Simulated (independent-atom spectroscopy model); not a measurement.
## LaLuO₃: calculated X-ray and electron spectroscopy data

Density 8.361 g/cm³ (from a DFT-relaxed cell); formula mass 362 g/mol; mass fractions La 38.4 %, Lu 48.4 %, O 13.3 %.

**Photon attenuation.** Calculated by the mixture rule from the Elam, Ravel and Sieber tables (narrow beam).

| hν (keV) | μ/ρ (cm²/g) | half-value layer (mm) | photo (%) | coherent (%) | incoherent (%) |
| --- | --- | --- | --- | --- | --- |
| 10 | 183.2 | 0.00453 | 98.2 | 1.8 | 0.0 |
| 15 | 86.36 | 0.00960 | 97.5 | 2.4 | 0.1 |
| 28.6 | 15.73 | 0.0527 | 93.5 | 5.9 | 0.6 |
| 50 | 8.136 | 0.102 | 93.7 | 4.9 | 1.4 |
| 100 | 2.859 | 0.290 | 91.6 | 4.5 | 3.9 |
| 123 | 1.684 | 0.492 | 88.3 | 5.3 | 6.4 |
| 147 | 1.080 | 0.768 | 84.3 | 6.0 | 9.7 |
| 150 | 1.028 | 0.807 | 83.8 | 6.1 | 10.1 |
| 300 | 0.2336 | 3.55 | 55.4 | 7.5 | 37.1 |
| 356 | 0.1769 | 4.69 | 46.6 | 7.2 | 46.2 |

**X-ray optical constants.** Calculated from Henke scattering factors for independent atoms, n = 1 − δ + iβ; rough below about 100 eV and near edges. The attenuation length counts photoabsorption alone, and no critical angle is given where β exceeds 0.3 δ.

```csv
hν (eV),δ,β,attenuation length (μm),critical angle (°)
87.2,4.008e-02,2.534e-02,0.0446,–
91.84,3.405e-02,2.314e-02,0.0464,–
392.4,4.276e-03,2.030e-03,0.124,–
524.9,2.447e-03,1.122e-03,0.168,–
1486.7,4.463e-04,1.566e-04,0.424,–
2293.2,2.328e-04,8.402e-05,0.512,–
3360,1.204e-04,2.357e-05,1.25,0.889
4420,6.955e-05,9.037e-06,2.47,0.676
17479.3,4.760e-06,2.780e-07,20.3,0.177
20000,3.635e-06,1.690e-07,29.2,0.154
```

The total electron density is 2.11 per Å³.

**Electron mean free paths.** Calculated: TPP-2M for λ, Dirac partial waves of free atoms for elastic scattering, and the effective attenuation length L = λ(1 − 0.738 ω), ω being the single-scattering albedo. The TPP-2M gap parameter is set to 0, which shortens the paths if the solid is an insulator. Both formulas are extrapolated above 2 keV.

TPP-2M valence count per formula unit: 36; free-electron plasmon energy 26.3 eV.

```tsv
energy (eV)	inelastic λ (nm)	elastic (nm)	transport (nm)	albedo	attenuation length (nm)
100	0.458	0.226	0.880	0.343	0.342
382	0.843	0.491	2.14	0.283	0.667
500	1.01	0.566	2.54	0.284	0.795
1000	1.65	0.827	4.79	0.256	1.34
1200	1.89	0.919	5.87	0.244	1.55
2910	3.79	1.55	17.3	0.180	3.28
8000	8.71	2.93	71.5	0.109	8.01
10000	10.5	3.37	98.7	0.096	9.76
```
